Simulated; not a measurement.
# YPt3: further runs on the relaxed cell

One table from this session's results is given with a row withheld; the runs are named, their logs left out.

Computed with an electronic-structure code (DFT PBE, scalar-relativistic, plane waves, PAW, unless a step's input says otherwise).

### The system as given

It takes space group Pm-3m (No. 221, cubic). The conventional cell has a = 4.122 Å, b = 4.122 Å, c = 4.122 Å, α = 90.00°, β = 90.00°, γ = 90.00°. Around Y (site symmetry m-3m) lie 12 Pt at 2.91 Å. Pt (site symmetry 4/mmm) is surrounded by 4 Y at 2.91 Å and 8 Pt at 2.91 Å.

Coordinates:

```xyz
4
Lattice="4.1222 0.0000 0.0000 0.0000 4.1222 0.0000 0.0000 0.0000 4.1222" Properties=species:S:1:pos:R:3 pbc="T T T"
Y     0.0000    0.0000    0.0000
Pt    0.0000    2.0611    2.0611
Pt    2.0611    0.0000    2.0611
Pt    2.0611    2.0611    0.0000
```

It is the result of an earlier relaxation at this level (volume 17.51 Å³/atom; gap on the mesh: none (metal)).

Set-up of the first run:

File input.yaml:

```yaml
crystal:
  lattice:
    - [4.0805938007, 0.0, 0.0]
    - [0.0, 4.0805938007, 0.0]
    - [0.0, 0.0, 4.0805938007]
  atoms:
    - { symbol: "Y", position: [0.0, 0.0, 0.0] }
    - { symbol: Pt, position: [0.0, 0.5, 0.5] }
    - { symbol: Pt, position: [0.5, 0.0, 0.5] }
    - { symbol: Pt, position: [0.5, 0.5, 0.0] }
basis:
  ecutwfc: 420
kpoints:
  mp_grid: { grid: [10, 10, 10] }
hamiltonian:
  xc: pbe
scf:
  occupations: { method: gaussian, width: 0.1 }
output:
  forces: true
  stress: true
  eigenvalues: true
```

Started as:

```console
dft run input.yaml --threads 1 --pin off --max-ram 2560MiB --backend cpu --events-out ev --progress --plain --runs-dir out
```

Among the steps run: Point at V/V0 = 0.97; The cell scaled to 1.03 of its volume; Point at V/V0 = 0.94; Point at V/V0 = 1.06; Point at V/V0 = 0.91; Volume × 1.10; The cell scaled to 0.88 of its volume.

One of the session's tables, all rows but one given; the rest of the session is left out.

It belongs to the step «Energy against volume». 

```
volume (Å³/atom)  energy above the lowest point (meV/atom)  pressure (GPa)
          15.411                                     172.2           30.00
          15.936                                      90.3           20.32
          16.461                                      37.4           12.26
          16.987                                         ?               ?
          17.512                                       0.0           -0.01
          18.037                                       8.0           -4.65
          18.563                                      29.8           -8.52
          19.263                                      76.6          -12.69
```

**Question.** Estimate the row for volume (Å³/atom) = 16.987.

Worked estimate for «energy above the lowest point (meV/atom)». A straight line through the neighbours (16.461, 37.4) and (17.512, 0.0) gives 37.4 + (0.0 − 37.4) × (16.987 − 16.461) / (17.512 − 16.461) = 18.7; a parabola fitted to 4 rows on both sides gives 8.5.

**Answer.** energy above the lowest point (meV/atom): 8.7; pressure (GPa): 5.56. In «energy above the lowest point (meV/atom)» the line misses by +10.0 and the parabola by -0.2.

Wall times with 4 atoms in the input, where recorded: PBE single point (7 runs), 11 to 19 s each; PBE cell relaxation, 96 s. They ran on one thread of Arm Neoverse N1. Each time covers all that its run computed. The hosts were shared with other jobs. The program was a development build.
